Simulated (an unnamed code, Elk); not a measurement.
## Al2Au (Fm-3m): two all-electron programs compared

```
Al Au
1.0
     0.00000    3.00000    3.00000
     3.00000    0.00000    3.00000
     3.00000    3.00000    0.00000
Al Au
2 1
Direct
  0.25000 0.25000 0.25000
  0.75000 0.75000 0.75000
  0.00000 0.00000 0.00000
```

Cell and positions are as listed in the database, not relaxed. Both programs use LDA, scalar-relativistic bands, a 8×8×8 mesh for the density and a 12×12×12 mesh for the levels. Elk 11.2.3 with local patches: APW+lo, RKmax 7.5, extra and conduction local orbitals on the fine mesh. The unnamed code: LAPW with a basis error target of 1 meV/atom.

(1) How do the interband spectra along x compare, as means of ε₂ over windows of 3 eV (independent particles; Gaussian lines of σ = 0.15 eV in the unnamed code, Lorentzian lines of half width 0.11 eV in Elk)?

(2) And the Drude plasma energy along x?

## Answers

(1) 

```json
{"window (eV)": "3 to 6", "Elk": "9.10", "unnamed code": "9.33", "unnamed code/Elk": "1.03"}
{"window (eV)": "6 to 9", "Elk": "2.51", "unnamed code": "2.46", "unnamed code/Elk": "0.98"}
{"window (eV)": "9 to 12", "Elk": "1.95", "unnamed code": "1.97", "unnamed code/Elk": "1.01"}
{"window (eV)": "12 to 15", "Elk": "1.16", "unnamed code": "1.15", "unnamed code/Elk": "0.99"}
{"window (eV)": "15 to 18", "Elk": "0.71", "unnamed code": "0.70", "unnamed code/Elk": "0.98"}
```

Lorentzian tails move some weight between windows, most of all next to a gap or a strong peak.

(2) Elk's sum at the mesh points (smearing 0.11 eV) gives 7.25 eV, the unnamed code's at the mesh points (smearing 0.027 eV) 8.36 eV, and a sum over the unnamed code's slopes with each state quadratic over its cell 7.21 eV. Sums at mesh points hang on mesh and smearing, so their spread is mostly sampling and not basis.

Limits of these numbers: no spin-orbit coupling on heavy atoms; filled d bands lie too high at this level, so their transitions start too early; these sums move with the mesh, by several per cent and more for small sheets.

Wall-clock times with 3 atoms in the input: LDA band structure in the unnamed code, 1.7 min on one thread of Arm Neoverse V2. The times give a sense of scale. The hosts were shared with other jobs. The unnamed code was a development build.
